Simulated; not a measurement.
A plane-wave DFT run (scalar-relativistic PAW potentials unless the input names others): input and command.

```yaml
crystal:
  lattice:
    - [4.4960793839, 0.0, 0.0]
    - [0.0, 4.4960793839, 0.0]
    - [0.0, 0.0, 12.6437778802]
  atoms:
    - { symbol: Cd, position: [0.5, 0.0, 0.3839231106] }
    - { symbol: Cd, position: [0.5, 0.0, 0.8839231106] }
    - { symbol: Cd, position: [0.0, 0.5, 0.1160768894] }
    - { symbol: Cd, position: [0.0, 0.5, 0.6160768894] }
    - { symbol: Te, position: [0.0, 0.0, 0.25] }
    - { symbol: Te, position: [0.0, 0.0, 0.75] }
    - { symbol: Se, position: [0.5, 0.5, 0.0] }
    - { symbol: Se, position: [0.5, 0.5, 0.5] }
basis:
  ecutwfc: 500
kpoints:
  mp_grid: { grid: [6, 6, 2] }
hamiltonian:
  xc: r2scan
  pseudopotentials: { kind: nc }
scf:
  occupations: { method: gaussian, width: 0.05 }
  max_iter: 50
output:
  forces: true
  eigenvalues: true
  stress: true
magnetization:
  spin_polarized: true
  spin_orbit: true
```

```bash
dft run input.yaml --threads 2 --pin off --max-ram 5120MiB --backend cpu --events-out ev --progress --plain --runs-dir out
```

**Question.** What will the program do with this input?

**Answer.** The program refuses it, because of spin-orbit coupling on scalar files and without noncollinear: true (magnetization: not typed → {"spin_polarized": true, "spin_orbit": true}; hamiltonian.pseudopotentials: not typed → {"kind": "nc"}). Without those keys it is accepted.

Abridged log:
```
Error: 2 input errors — fix all and re-run
  1. inconsistent input (magnetization.spin_orbit, magnetization.noncollinear): true requires noncollinear: true — spin–orbit coupling acts on 2-spinor wavefunctions; set both flags
  2. inconsistent input (magnetization.spin_orbit, hamiltonian.pseudopotentials.kind): true requires a fully-relativistic hamiltonian.pseudopotentials.kind (nc_fr or paw_fr), or kind: all_electron without datasets and paw, which then solves Dirac's equation on LAPW. paw_fr resolves this project's PAW files (source: dft) by j as it reads them
```